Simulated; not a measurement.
## TePd: the effect of functional

Crystal: TePd.

```xyz
4
Lattice="4.1521 0.0000 0.0000 -2.0760 3.5958 0.0000 0.0000 0.0000 5.6719" Properties=species:S:1:pos:R:3 pbc="T T T"
Te    2.0761    1.1986    4.2539
Te    0.0000    2.3972    1.4180
Pd    0.0000    0.0000    2.8359
Pd    0.0000    0.0000    0.0000
```

Alike in all runs:

* Program: an electronic-structure code
* Task: equation of state
* Potentials or basis: all-electron LAPW, scalar-relativistic
* Basis error allowed: 0.002 eV/atom
* k mesh: 7 × 7 × 5
* Occupations: fermi-dirac, width 0.05 eV
* Spin: no spin polarisation

Question: One run gave: V0 of scaled cells 21.04 Å³/atom; B0 116 GPa. Which functional did it use?
A. r2SCAN
B. PBEsol
C. LDA

Answer: B.

| functional | V0 of scaled cells (Å³/atom) | B0 (GPa) |
| --- | --- | --- |
| LDA | 20.56 | 126 |
| PBEsol | 21.04 | 116 |
| r2SCAN | 21.75 | 105 |

Caveats: the cell was scaled at fixed shape and fractional positions, which overstates the stiffness of a crystal with free parameters, most of all of layers and chains.

Not every run made on this cell is shown here.

Wall times with 4 atoms in the input: LDA equation of state, 95 s; PBEsol equation of state, 99 s; r2SCAN equation of state, 2.1 min. They ran on 2 threads of Arm Neoverse V1. The times give a sense of scale, and aren't a controlled comparison. The hosts were shared with other jobs. The program was a development build.
